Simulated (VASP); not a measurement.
Input of a VASP 6.6.1 run:

Contents of INCAR:

```
ALGO = Normal
EDIFF = 1E-7
EDIFFG = -0.01
ENCUT = 600
GGA = AM
IBRION = 2
ISIF = 3
ISMEAR = -1
LASPH = T
LCHARG = F
LREAL = F
LWAVE = F
NELM = 100
NSW = 60
PREC = Accurate
SIGMA = 0.05
```

Contents of KPOINTS:

```
k-points
0
Gamma
  9 9 7
```

POSCAR

```
TiPd
1.0
    2.8147090400      0.0000000000      0.0000000000
    0.0000000000      2.8147090400      0.0000000000
    0.0000000000      0.0000000000      3.8657642400
Pd Ti
1 1
Direct
    0.5000000000      0.5000000000      0.5000000000
    0.0000000000      0.0000000000      0.0000000000
```

Potentials or basis: VASP PAW PBE potentials, release 64 (Pd, Ti_sv).

Command:

```sh
$ cat potpaw_PBE.64/Pd/POTCAR potpaw_PBE.64/Ti_sv/POTCAR > POTCAR
$ mpirun -np 1 vasp_std > vasp.out
```

Estimate the relaxed volume.

14.91 Å³/atom.

Predict the space group after relaxing (to 0.05 Å).

P4/mmm (No. 123).

Predict the band gap on the k mesh.

none (metal or under the smearing width).

Predict the relaxed cell.

a = 2.792 Å, b = 2.792 Å, c = 3.823 Å, α = 90.00°, β = 90.00°, γ = 90.00°.

Final structure:
```xyz
2
Lattice="2.7924 0.0000 0.0000 0.0000 2.7924 0.0000 0.0000 0.0000 3.8233" Properties=species:S:1:pos:R:3 pbc="T T T"
Pd    1.3962    1.3962    1.9116
Ti    0.0000    2.7924    3.8233
```

Caveat: the PAW data sets were made with another functional, which shifts forces and pressure a little.

Timing: the AM05 cell relaxation behind this (2 atoms in its input) took 77 s of wall time on one MPI rank of Intel Xeon 6975P-C (Granite Rapids). The host was shared, so the time is rough.
